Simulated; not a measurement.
LaTe:

```xyz
2
Lattice="0.0000 3.2180 3.2180 3.2180 0.0000 3.2180 3.2180 3.2180 0.0000" Properties=species:S:1:pos:R:3 pbc="T T T"
La    0.0000    0.0000    0.0000
Te    3.2180    3.2180    3.2180
```

* Program: an electronic-structure code
* Task: relaxation of cell and atoms
* Functional: PBEsol
* Dispersion: D4
* Potentials or basis: all-electron LAPW, scalar-relativistic
* Basis error allowed: 0.001 eV/atom
* k mesh: 7 × 7 × 7
* Occupations: fermi-dirac, width 0.05 eV
* Spin: no spin polarisation

At the start: volume 33.32 Å³/atom.

Where does the relaxation end?

Over 5 steps the energy falls by 9.9 meV/atom and the volume is 32.03 Å³/atom (-3.9 %); space group Fm-3m (No. 225, to 0.05 Å).

Step by step:
```csv
step,energy change (eV),largest force (eV/Å),volume (Å³)
1,0.0000,0.0000,66.65
2,-0.0071,0.0000,62.10
3,-0.0197,0.0000,64.19
4,-0.0197,0.0000,64.05
5,-0.0197,0.0000,64.05
```

Final structure:
```xyz
2
Lattice="0.0000 3.1757 3.1757 3.1757 0.0000 3.1757 3.1757 3.1757 0.0000" Properties=species:S:1:pos:R:3 pbc="T T T"
La    0.0000    0.0000    0.0000
Te    3.1757    3.1757    3.1757
```

Timing: the PBEsol+D4 cell relaxation behind this (2 atoms in its input) took 23 s of wall time on 2 threads of Arm Neoverse N1, with a peak memory of 0.3 GiB. The host was shared with other jobs. The program was a development build.
